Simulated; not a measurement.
# InTe (Fm-3m): convergence with k mesh

Aim: find how far k mesh must go before the results for InTe settle, at PBE. This setting moves, with any that are tied to it; all else stays.

All numbers are computed with an electronic-structure code; they aren't measurements. Logs are shortened: lines on timing, memory, paths and dates and some standing lists are left out, and cuts for length are marked.

**1. Starting point**

Symmetry: Fm-3m, No. 225, cubic system. The conventional cell has a = 6.160 Å, b = 6.160 Å, c = 6.160 Å, α = 90.00°, β = 90.00°, γ = 90.00°. Around Te (site symmetry m-3m) lie 6 In at 3.08 Å. In (site symmetry m-3m) has 6 Te at 3.08 Å as nearest neighbours.

**2. With k mesh 2 × 2 × 2**

Input file input.yaml:

```yaml
crystal:
  lattice:
    - [0.0, 3.08, 3.08]
    - [3.08, 0.0, 3.08]
    - [3.08, 3.08, 0.0]
  atoms:
    - { symbol: Te, position: [0.5, 0.5, 0.5] }
    - { symbol: In, position: [0.0, 0.0, 0.0] }
kpoints:
  mp_grid: { grid: [2, 2, 2] }
scf:
  occupations: { method: fermi_dirac, width: 0.05 }
hamiltonian:
  xc: pbe
  pseudopotentials: { kind: all_electron, lapw: { basis_error: 0.001 } }
output:
  forces: true
  stress: true
  eigenvalues: true
```

Potentials or basis: all-electron LAPW, scalar-relativistic.

The run is started by

```sh
$ dft run input.yaml --threads 1 --pin off --max-ram 3072MiB --backend cpu --events-out ev --progress --plain --runs-dir out
```

Standard output:

```text
Warning: RAYON_NUM_THREADS=1 ignored (pool sized by the plan → 1); use --threads N
LAPW: plane waves up to 7.220 Å⁻¹, error target 1.0e-3 eV per atom; small_component_spin mean_spin; In in spheres of 1.559 Å, 21 of its electrons in bands, Dirac shells []; Te in spheres of 1.521 Å, 24 of its electrons in bands, Dirac shells [] (how accurate: hamiltonian.pseudopotentials.lapw.basis_error, Limitations)
Engine: dft, aarch64-unknown-linux-gnu
Pseudopotentials: kind: all_electron
Pseudopotential: Te, LAPW, valence charge 24, lapw/all_electron/scalar/gaussian/Te, Koelling and Harmon's equation, gaussian nucleus
Pseudopotential: In, LAPW, valence charge 21, lapw/all_electron/scalar/gaussian/In, Koelling and Harmon's equation, gaussian nucleus
Functional definition: PBE
  parameter kappa = 0.804
  parameter beta = 0.06672455060314922
  exchange = pbe_x(kappa = kappa, mu = beta*pi^2/3)
  correlation = pbe_c(beta = beta)
Crystal: 2 atoms, lattice volume = 58.436 Å³
Basis set: ecut = 198.61571813383793 eV, 339 PW (Γ), exchange–correlation at level 2
Bands: 27, of which v1, the nominal top of the filled ones, is band 23 counted from 1 (22 counted from 0)
Symmetry: 48 space group operations
Space group: Fm-3m (ITA 225), of the structure as read, at distance tolerance 3.9e-5 Å
k-points: 3 of 8
Non-local potential: Te, projectors of the file, none
Non-local potential: In, projectors of the file, none
Initial density: superposition of atomic densities (chi_scale 0.1, normalization cell, long waves kept (reshape's long-wave potential 0.00 eV rms))
Initial wavefunctions: plane waves of lowest kinetic energy (no species holds an atomic orbital)
Functional: x = pbe(κ = 0.804, μ = 0.2195149727645171), c = pbe(β = 0.06672455060314922)
iter 1 solved again at ethr=1.59e-3 eV; its pass at ethr=1.00e-1 eV (dr2=7.17e-1 eV) is discarded
SCF iter   1: F=—  HF=-344930.572176 eV  |F-HF|=—  |Δ(HF+E_count)|=         —  Δρ=2.32e-2  dr2=7.17e-1  ethr=1.59e-3  ⟨swp⟩=2.3  Hψ=517  notcnv=0
preconditioner: auto → none  [insulator: Δε(μ)=2.660 eV  Ē_g=14.301 eV  σ=0.050 eV  W_gap=1.00  n_scr=14 (ndim 8)  ℏωp=21.2 eV  f_vac=0.022  D(μ)=0.00/eV (n_scr^D=0)  ε∞_Penn≈3.2]
iter 2 solved again at ethr=5.35e-5 eV; its pass at ethr=1.59e-3 eV (dr2=2.41e-2 eV) is discarded
SCF iter   2: F=—  HF=-344930.299903 eV  |F-HF|=—  |Δ(HF+E_count)|=   2.72e-1  Δρ=5.93e-3  dr2=2.41e-2  ethr=5.35e-5  ⟨swp⟩=2.0  Hψ=425  notcnv=0
SCF iter   3: F=—  HF=-344930.296448 eV  |F-HF|=—  |Δ(HF+E_count)|=   3.45e-3  Δρ=3.21e-3  dr2=8.52e-3  ethr=5.35e-5  ⟨swp⟩=2.0  Hψ=251  notcnv=0
SCF iter   4: F=—  HF=-344930.299838 eV  |F-HF|=—  |Δ(HF+E_count)|=   3.39e-3  Δρ=8.44e-4  dr2=4.87e-4  ethr=1.89e-5  ⟨swp⟩=2.7  Hψ=252  notcnv=0
SCF iter   5: F=—  HF=-344930.300381 eV  |F-HF|=—  |Δ(HF+E_count)|=   5.43e-4  Δρ=7.55e-5  dr2=3.84e-6  ethr=1.08e-6  ⟨swp⟩=3.0  Hψ=254  notcnv=0
SCF iter   6: F=—  HF=-344930.300382 eV  |F-HF|=—  |Δ(HF+E_count)|=   4.79e-7  Δρ=3.15e-5  dr2=6.59e-7  ethr=8.53e-9  ⟨swp⟩=3.0  Hψ=252  notcnv=0
SCF iter   7: F=-344930.300384 eV  HF=-344930.300384 eV  |F-HF|=7.58e-8  |Δ(HF+E_count)|=   2.39e-6  Δρ=6.13e-6  dr2=1.75e-8  ethr=1.47e-9  ⟨swp⟩=3.0  Hψ=256  notcnv=0
SCF 1 converged in 7 iterations: F = -344930.300384 eV  dr2 = 1.75e-8
SCF converged after 7 iterations
Free energy (F): -344930.300384 eV
Harris-Foulkes:  -344930.300384 eV  (|F-HF|=7.58e-8)
Internal energy: -344930.300384 eV  (E = F + TS)
E sigma→0 (E₀):  -344930.300384 eV
Fermi energy:    12.681399 eV
--- Per-component energies (eV) ---
  E_band       = -1639.533763
  E_kinetic    = 363251.335119
  E_xc         = -9146.001091
  E_electrostatic = -699035.634413  (all electrons and nuclei)
  E_smearing   = -0.000000  (= −TS)
  E_closure    = 0.000000  (closes the sum)
  E_atoms      = -344924.661949  (free atoms, spherical and without spin; not in F)
  Σ components = -344930.300384   (vs F -344930.300384, Δ=0.00e0)
  Basis errors (estimates in eV, not in F): energy 3.7e-4 per atom: plane waves 3.3e-4 (1.8e-4 summed), levels above the bands 1.8e-48, relativity 1.6e-8, radial functions 4.1e-5, core shells 4.5e-9; eigenvalues (radial functions only) 1.6e-6; not estimated: angular momenta, meshes, grids; target (lapw.basis_error) 1.0e-3; muffin-tin radii In 1.559 Å, Te 1.521 Å
--- Forces (eV/Å), atoms counted from 1 ---
  atom   1  Te     0.00000000    -0.00000000     0.00000000
  atom   2  In    -0.00000000     0.00000000    -0.00000000
  max |Σ_I F_I| component: 2.63e-31 eV/Å
--- Stress (GPa, compression-positive) ---
        8.970374      -0.000000       0.000000
       -0.000000       8.970374       0.000000
        0.000000       0.000000       8.970374
  P = ⅓ Tr σ = 8.9704 GPa (89.704 kbar)
--- Band table (eV) ---
  k-point 0: bands = ["-146.2083", "-103.3830", "-96.2506", "-96.2506", "-96.2506", "-61.8708", "-61.8708", "-61.8708", "-23.6062", "-23.6062", "-23.6040", "-23.6040", "-23.6040", "-2.4628", "-2.4628", "-2.4569", "-2.4569", "-2.4569", "0.2693", "10.4331", "11.2254", "11.2254", "11.2254", "17.8546", "17.8546", "17.8546", "18.2148"]
  k-point 1: bands = ["-146.2083", "-103.3830", "-96.2506", "-96.2506", "-96.2506", "-61.8709", "-61.8708", "-61.8708", "-23.6060", "-23.6060", "-23.6035", "-23.6028", "-23.6028", "-2.4948", "-2.4948", "-2.4580", "-2.4293", "-2.4293", "1.5570", "5.5944", "11.5140", "11.5140", "13.8141", "14.4816", "14.4816", "14.7767", "21.5368"]
  k-point 2: bands = ["-146.2083", "-103.3830", "-96.2506", "-96.2506", "-96.2506", "-61.8709", "-61.8708", "-61.8708", "-23.6068", "-23.6054", "-23.6045", "-23.6021", "-23.6021", "-2.6159", "-2.4741", "-2.4457", "-2.4167", "-2.4167", "2.1494", "7.4732", "8.4499", "9.4996", "9.4996", "15.4508", "19.5629", "19.5629", "20.9441"]
```

Run time: 2.1 s. Hardware: 1 thread of Arm Neoverse V1, shared host; peak memory 0.24 GiB.

What came out:

| Quantity | Value |
| --- | --- |
| Free energy | -344930.3004 eV |
| Pressure | 9.0 GPa |
| Band gap on the k mesh | 2.30 eV |

**3. With k mesh 3 × 3 × 3**

input.yaml: that of step 2 with these lines changed.

```diff
@@ -9,3 +9,3 @@
 kpoints:
-  mp_grid: { grid: [2, 2, 2] }
+  mp_grid: { grid: [3, 3, 3] }
 scf:
```

Potentials or basis: all-electron LAPW, scalar-relativistic.

The run is started by

```sh
$ dft run input.yaml --threads 1 --pin off --max-ram 3072MiB --backend cpu --events-out ev --progress --plain --runs-dir out
```

It took 2.6 s on 1 thread of Arm Neoverse V1, shared host; peak memory 0.25 GiB.

What came out:

| Item | Value |
| --- | --- |
| Free energy | -344930.8223 eV |
| Pressure | 3.3 GPa |
| Band gap on the k mesh | none (metal or under the smearing width) |

**4. With k mesh 4 × 4 × 4**

input.yaml: that of step 3 with these lines changed.

```diff
@@ -9,3 +9,3 @@
 kpoints:
-  mp_grid: { grid: [3, 3, 3] }
+  mp_grid: { grid: [4, 4, 4] }
 scf:
```

The run is started by

```sh
$ dft run input.yaml --threads 1 --pin off --max-ram 3072MiB --backend cpu --events-out ev --progress --plain --runs-dir out
```

It took 3.3 s on 1 thread of Arm Neoverse V1, shared host; peak memory 0.25 GiB.

What came out:

| Item | Value |
| --- | --- |
| Free energy | -344930.9717 eV |
| Pressure | 2.5 GPa |
| Band gap on the k mesh | none (metal or under the smearing width) |

**5. With k mesh 5 × 5 × 5**

input.yaml: that of step 4 with these lines changed.

```diff
@@ -9,3 +9,3 @@
 kpoints:
-  mp_grid: { grid: [4, 4, 4] }
+  mp_grid: { grid: [5, 5, 5] }
 scf:
```

The run is started by

```sh
$ dft run input.yaml --threads 1 --pin off --max-ram 3072MiB --backend cpu --events-out ev --progress --plain --runs-dir out
```

It took 4.1 s on 1 thread of Arm Neoverse V1, shared host; peak memory 0.26 GiB.

Results:

```yaml
Free_energy: -344930.8333 eV
Pressure: 2.8 GPa
Band_gap_on_the_k_mesh: none (metal or under the smearing width)
```

**6. With k mesh 6 × 6 × 6**

input.yaml: that of step 5 with these lines changed.

```diff
@@ -9,3 +9,3 @@
 kpoints:
-  mp_grid: { grid: [5, 5, 5] }
+  mp_grid: { grid: [6, 6, 6] }
 scf:
```

Potentials or basis: all-electron LAPW, scalar-relativistic.

The run is started by

```sh
$ dft run input.yaml --threads 1 --pin off --max-ram 3072MiB --backend cpu --events-out ev --progress --plain --runs-dir out
```

It took 5.7 s on 1 thread of Arm Neoverse V1, shared host; peak memory 0.28 GiB.

Results:

```yaml
Free_energy: -344930.8515 eV
Pressure: 2.9 GPa
Band_gap_on_the_k_mesh: none (metal or under the smearing width)
```

**7. With k mesh 8 × 8 × 8**

input.yaml: that of step 6 with these lines changed.

```diff
@@ -9,3 +9,3 @@
 kpoints:
-  mp_grid: { grid: [6, 6, 6] }
+  mp_grid: { grid: [8, 8, 8] }
 scf:
```

The run is started by

```sh
$ dft run input.yaml --threads 1 --pin off --max-ram 3072MiB --backend cpu --events-out ev --progress --plain --runs-dir out
```

Run time: 8.4 s. Hardware: 1 thread of Arm Neoverse V1, shared host; peak memory 0.31 GiB.

Results:

| Item | Value |
| --- | --- |
| Free energy | -344930.8875 eV |
| Pressure | 3.0 GPa |
| Band gap on the k mesh | none (metal or under the smearing width) |

**8. With k mesh 10 × 10 × 10**

input.yaml: that of step 7 with these lines changed.

```diff
@@ -9,3 +9,3 @@
 kpoints:
-  mp_grid: { grid: [8, 8, 8] }
+  mp_grid: { grid: [10, 10, 10] }
 scf:
```

The run is started by

```sh
$ dft run input.yaml --threads 1 --pin off --max-ram 3072MiB --backend cpu --events-out ev --progress --plain --runs-dir out
```

It took 12 s on 1 thread of Arm Neoverse V1, shared host; peak memory 0.34 GiB.

Results (log left out):

```
Free energy            : -344930.9103 eV
Pressure               : 2.8 GPa
Band gap on the k mesh : none (metal or under the smearing width)
```

**9. With k mesh 12 × 12 × 12**

input.yaml: that of step 8 with these lines changed.

```diff
@@ -9,3 +9,3 @@
 kpoints:
-  mp_grid: { grid: [10, 10, 10] }
+  mp_grid: { grid: [12, 12, 12] }
 scf:
```

Potentials or basis: all-electron LAPW, scalar-relativistic.

The run is started by

```sh
$ dft run input.yaml --threads 1 --pin off --max-ram 3072MiB --backend cpu --events-out ev --progress --plain --runs-dir out
```

Run time: 22 s. Hardware: 1 thread of Arm Neoverse V1, shared host; peak memory 0.41 GiB.

Results (log left out):

```yaml
Free_energy: -344930.9032 eV
Pressure: 2.8 GPa
Band_gap_on_the_k_mesh: none (metal or under the smearing width)
```

**10. The series at a glance**

| k mesh | energy less the tightest run, at zero smearing (meV/atom) | pressure (GPa) | gap on the mesh (eV) | SCF cycles | CPU time (s) | peak memory (GiB) |
| --- | --- | --- | --- | --- | --- | --- |
| 2 × 2 × 2 | 299.76 | 8.97 | 2.300 | 7 | 2.1 | 0.24 |
| 3 × 3 × 3 | 46.47 | 3.25 | 0.000 | 8 | 2.6 | 0.25 |
| 4 × 4 × 4 | -34.40 | 2.50 | 0.000 | 7 | 3.3 | 0.25 |
| 5 × 5 × 5 | 39.65 | 2.76 | 0.000 | 8 | 4.2 | 0.26 |
| 6 × 6 × 6 | 28.96 | 2.88 | 0.000 | 8 | 5.7 | 0.28 |
| 8 × 8 × 8 | 8.91 | 3.03 | 0.000 | 7 | 8.4 | 0.31 |
| 10 × 10 × 10 | -4.22 | 2.83 | 0.000 | 7 | 12 | 0.34 |
| 12 × 12 × 12 | 0.00 | 2.83 | 0.000 | 10 | 22 | 0.41 |

Against the tightest run, the pressure stays within 0.1 GPa from 10 × 10 × 10 on; the gap on the mesh stays within 0.01 eV from 3 × 3 × 3 on. Not settled before the last step: the energy (to 1 meV/atom). Meshes of other sizes hit other points, so gaps and Fermi surfaces needn't settle smoothly. The tightest run that finished is the yardstick and may itself not be fully converged.
